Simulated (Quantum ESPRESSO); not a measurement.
# BeB2 (P6/mmm) in Quantum ESPRESSO: equation of state, part 2 of 2

Quantum ESPRESSO 7.5. Earlier steps stand in the parts before.

## 5. Single point, PBE, 7.13 Å³/atom

File pw.in:

```
&CONTROL
  calculation = 'scf'
  prefix = 'pwscf'
  outdir = './tmp'
  pseudo_dir = './pseudo'
  tprnfor = .true.
  tstress = .true.
  disk_io = 'nowf'
/
&SYSTEM
  ibrav = 0
  nat = 3
  ntyp = 2
  ecutwfc = 55
  ecutrho = 440
  nbnd = 10
  occupations = 'smearing'
  smearing = 'fd'
  degauss = 0.00367493
/
&ELECTRONS
  conv_thr = 6d-10
  electron_maxstep = 120
  mixing_beta = 0.5
/
ATOMIC_SPECIES
B     10.8100 b_pbe_v1.4.uspp.F.UPF
Be     9.0122 be_pbe_v1.4.uspp.F.UPF
CELL_PARAMETERS angstrom
   2.9296904481    0.0000000000    0.0000000000
  -1.4648452240    2.5371863533    0.0000000000
   0.0000000000    0.0000000000    2.8773350000
ATOMIC_POSITIONS crystal
B      0.6666666667    0.3333333333    0.5000000000
B      0.3333333333    0.6666666667    0.5000000000
Be     0.0000000000    0.0000000000    0.0000000000
K_POINTS automatic
10 10 9 0 0 0
```

The run is started by

```
> OMP_NUM_THREADS=1 pw.x -in pw.in > pw.out
```

Run time: 12 s. Hardware: 1 thread of Arm Neoverse V1, shared host; peak memory 0.1 GiB.

The run converged. Its results:

```yaml
Free_energy: -557.9403 eV
Pressure: -0.6 GPa
Band_gap_on_the_k_mesh: none (metal or under the smearing width)
```

## 6. Single point, PBE, 7.27 Å³/atom

pw.in, as its differences from that of step 5:

```diff
@@ -29,5 +29,5 @@
 CELL_PARAMETERS angstrom
-   2.9296904481    0.0000000000    0.0000000000
-  -1.4648452240    2.5371863533    0.0000000000
-   0.0000000000    0.0000000000    2.8773350000
+   2.9490929370    0.0000000000    0.0000000000
+  -1.4745464685    2.5539894016    0.0000000000
+   0.0000000000    0.0000000000    2.8963907540
 ATOMIC_POSITIONS crystal
```

Potentials or basis: SSSP 1.3 efficiency PBE.

The run is started by

```
> OMP_NUM_THREADS=1 pw.x -in pw.in > pw.out
```

pw.out:

```text
This program is part of the open-source Quantum ESPRESSO suite
     for quantum simulation of materials; please cite
[... 9 lines left out ...]
     --------------------
     sticks:   dense  smooth     PW     G-vecs:    dense   smooth      PW
     Sum         955     475    151                22951     8107    1413

     Using Slab Decomposition

     bravais-lattice index     =            0
     lattice parameter (alat)  =       5.5730  a.u.
     unit-cell volume          =     147.2181 (a.u.)^3
     number of atoms/cell      =            3
     number of atomic types    =            2
     number of electrons       =        10.00
     number of Kohn-Sham states=           10
     kinetic-energy cutoff     =      55.0000  Ry
     charge density cutoff     =     440.0000  Ry
     scf convergence threshold =      6.0E-10
     mixing beta               =       0.5000
     number of iterations used =            8  plain     mixing
     Exchange-correlation=  SLA  PW   PBX  PBC
                           (   1   4   3   4   0   0   0)

     celldm(1)=   5.572978  celldm(2)=   0.000000  celldm(3)=   0.000000
     celldm(4)=   0.000000  celldm(5)=   0.000000  celldm(6)=   0.000000

     crystal axes: (cart. coord. in units of alat)
               a(1) = (   1.000000   0.000000   0.000000 )
               a(2) = (  -0.500000   0.866025   0.000000 )
               a(3) = (   0.000000   0.000000   0.982129 )

     reciprocal axes: (cart. coord. in units 2 pi/alat)
               b(1) = (  1.000000  0.577350 -0.000000 )
               b(2) = (  0.000000  1.154701  0.000000 )
               b(3) = (  0.000000 -0.000000  1.018196 )

     PseudoPot. # 1 for B  read from file:
     b_pbe_v1.4.uspp.F.UPF
     Pseudo is Ultrasoft + core correction, Zval =  3.0
     Generated by new atomic code, or converted to UPF format
     Using radial grid of  781 points,  4 beta functions with:
                l(1) =   0
                l(2) =   0
                l(3) =   1
                l(4) =   1
     Q(r) pseudized with  8 coefficients,  rinner =    1.100   1.100   1.100

     PseudoPot. # 2 for Be read from file:
     be_pbe_v1.4.uspp.F.UPF
     Pseudo is Ultrasoft, Zval =  4.0
     Generated by new atomic code, or converted to UPF format
     Using radial grid of  769 points,  6 beta functions with:
                l(1) =   0
                l(2) =   0
                l(3) =   0
                l(4) =   1
                l(5) =   1
                l(6) =   2
     Q(r) pseudized with 10 coefficients,  rinner =    1.000   1.000   1.000
                                                       1.000   1.000

     atomic species   valence    mass     pseudopotential
     B                 3.00    10.81000     B ( 1.00)
     Be                4.00     9.01220     Be( 1.00)

     24 Sym. Ops., with inversion, found

   Cartesian axes

     site n.     atom                  positions (alat units)
         1        B      tau(   1) = (   0.5000000   0.2886751   0.4910647  )
         2        B      tau(   2) = (  -0.0000000   0.5773503   0.4910647  )
         3        Be     tau(   3) = (   0.0000000   0.0000000   0.0000000  )

     number of k points=    70  Fermi-Dirac smearing, width (Ry)=  0.0037
                       cart. coord. in units 2pi/alat
        k(    1) = (   0.0000000   0.0000000   0.0000000), wk =   0.0022222
        k(    2) = (   0.0000000   0.0000000   0.1131329), wk =   0.0044444
        k(    3) = (   0.0000000   0.0000000   0.2262657), wk =   0.0044444
        k(    4) = (   0.0000000   0.0000000   0.3393986), wk =   0.0044444
        k(    5) = (   0.0000000   0.0000000   0.4525315), wk =   0.0044444
        k(    6) = (   0.0000000   0.1154701   0.0000000), wk =   0.0133333
[... 62 lines left out ...]
        k(   69) = (   0.3000000   0.5196152   0.3393986), wk =   0.0266667
        k(   70) = (   0.3000000   0.5196152   0.4525315), wk =   0.0266667

     Dense  grid:    22951 G-vectors     FFT dimensions: (  40,  40,  40)

     Smooth grid:     8107 G-vectors     FFT dimensions: (  27,  27,  25)

     Initial potential from superposition of free atoms

     starting charge       9.9993, renormalised to      10.0000
     Starting wfcs are   13 randomized atomic wfcs

     Self-consistent Calculation

     iteration #  1     ecut=    55.00 Ry     beta= 0.50
     Davidson diagonalization with overlap
     ethr =  1.00E-02,  avg # of iterations =  2.6

     total energy              =     -40.98041197 Ry
     estimated scf accuracy    <       0.19263496 Ry
[... 50 lines left out ...]
     iteration #  9     ecut=    55.00 Ry     beta= 0.50
     Davidson diagonalization with overlap
     ethr =  1.18E-11,  avg # of iterations =  1.9

     End of self-consistent calculation

          k = 0.0000 0.0000 0.0000 (  1057 PWs)   bands (ev):

   -91.5122  -4.8030   7.2907   9.3826   9.3826  13.1722  13.1722  14.8472
    18.7259  21.7402
[... 118 lines left out ...]
   -91.5117   0.0233   3.1374   3.8210   7.4543   8.5264  15.0227  15.0674
    17.6451  24.6312

          k = 0.0000-0.5774 0.0000 (  1010 PWs)   bands (ev):

   -91.5119  -0.7922  -0.0384   5.7583  11.8844  13.3403  13.4296  16.7591
    18.7490  20.5719

          k = 0.0000-0.5774 0.1131 (  1014 PWs)   bands (ev):

   -91.5118  -0.6136   0.0842   5.9001  10.5023  11.9774  13.8720  18.3315
    19.5180  19.9343

          k = 0.0000-0.5774 0.2263 (  1014 PWs)   bands (ev):

   -91.5118  -0.0831   0.4288   6.2962   8.2005  10.0847  14.2021  17.6805
    19.3019  21.1014

          k = 0.0000-0.5774 0.3394 (  1004 PWs)   bands (ev):

   -91.5117   0.7733   0.9056   6.0274   6.8364   8.4276  14.6149  15.9246
    18.3173  23.6762

          k = 0.0000-0.5774 0.4525 (  1004 PWs)   bands (ev):

   -91.5116   1.2968   1.7976   4.3229   7.2704   7.4192  14.8323  14.9926
    17.6087  24.9609

          k = 0.1000 0.1732 0.0000 (  1029 PWs)   bands (ev):
[... 196 lines left out ...]
   -91.5116   1.8406   3.3962   3.5502   5.3497   6.8925  11.6236  18.9076
    22.1786  22.8807

     the Fermi energy is     9.5486 ev

!    total energy              =     -41.00739343 Ry
     estimated scf accuracy    <          4.1E-10 Ry
     smearing contrib. (-TS)   =      -0.00036466 Ry
     internal energy E=F+TS    =     -41.00702877 Ry

     The total energy is F=E-TS. E is the sum of the following terms:
     one-electron contribution =      -8.91816184 Ry
     hartree contribution      =       5.01168983 Ry
     xc contribution           =     -11.05903389 Ry
     ewald contribution        =     -26.04152287 Ry

     convergence has been achieved in   9 iterations

     Forces acting on atoms (cartesian axes, Ry/au):

     atom    1 type  1   force =    -0.00000000    0.00000000    0.00000000
     atom    2 type  1   force =     0.00000000   -0.00000000   -0.00000000
     atom    3 type  2   force =     0.00000000    0.00000000   -0.00000000

     Total force =     0.000000     Total SCF correction =     0.000000

     Computing stress (Cartesian axis) and pressure

          total   stress  (Ry/bohr**3)                   (kbar)     P=      -44.05
  -0.00035427  -0.00000000   0.00000000          -52.12       -0.00        0.00
  -0.00000000  -0.00035427  -0.00000000           -0.00      -52.12       -0.00
  -0.00000000   0.00000000  -0.00018983           -0.00        0.00      -27.93

=------------------------------------------------------------------------------=
   JOB DONE.
=------------------------------------------------------------------------------=
```

Run time: 12 s. Hardware: 1 thread of Arm Neoverse V1, shared host; peak memory 0.1 GiB.

What came out:

```
Free energy            : -557.9340 eV
Pressure               : -4.4 GPa
Band gap on the k mesh : none (metal or under the smearing width)
```

## 7. Single point, PBE, 7.41 Å³/atom

pw.in, as its differences from that of step 6:

```diff
@@ -29,5 +29,5 @@
 CELL_PARAMETERS angstrom
-   2.9490929370    0.0000000000    0.0000000000
-  -1.4745464685    2.5539894016    0.0000000000
-   0.0000000000    0.0000000000    2.8963907540
+   2.9682434278    0.0000000000    0.0000000000
+  -1.4841217138    2.5705742131    0.0000000000
+   0.0000000000    0.0000000000    2.9151990132
 ATOMIC_POSITIONS crystal
```

The run is started by

```
> OMP_NUM_THREADS=1 pw.x -in pw.in > pw.out
```

It took 12 s on 1 thread of Arm Neoverse V1, shared host; peak memory 0.1 GiB.

Results (log left out):

| Item | Value |
| --- | --- |
| Free energy | -557.9179 eV |
| Pressure | -7.9 GPa |
| Band gap on the k mesh | none (metal or under the smearing width) |

## 8. Single point, PBE, 7.56 Å³/atom

pw.in, as its differences from that of step 7:

```diff
@@ -29,5 +29,5 @@
 CELL_PARAMETERS angstrom
-   2.9682434278    0.0000000000    0.0000000000
-  -1.4841217138    2.5705742131    0.0000000000
-   0.0000000000    0.0000000000    2.9151990132
+   2.9871499466    0.0000000000    0.0000000000
+  -1.4935749733    2.5869477387    0.0000000000
+   0.0000000000    0.0000000000    2.9337676604
 ATOMIC_POSITIONS crystal
```

The run is started by

```
> OMP_NUM_THREADS=1 pw.x -in pw.in > pw.out
```

Run time: 13 s. Hardware: 1 thread of Arm Neoverse V1, shared host; peak memory 0.1 GiB.

Results (log left out):

```yaml
Free_energy: -557.8927 eV
Pressure: -11.1 GPa
Band_gap_on_the_k_mesh: none (metal or under the smearing width)
```

## 9. Equation of state, PBE

Potentials or basis: SSSP 1.3 efficiency PBE.

This step only gathers the single runs of the series.

Results:

```yaml
Equilibrium_volume: 7.11 Å³/atom
Bulk_modulus_at_fixed_shape_and_positions: 202 GPa
Pressure_derivative_of_the_bulk_modulus: 3.4
```

Energy against volume, from the lowest point:
```
volume (Å³/atom)  energy (meV/atom)
           6.701              16.46
           6.844               6.83
           6.987               1.46
           7.129               0.00
           7.272               2.11
           7.414               7.49
           7.557              15.88
```

Caveat: the cell was scaled at fixed shape and fractional positions, which overstates the stiffness of a crystal with free parameters, most of all of layers and chains.
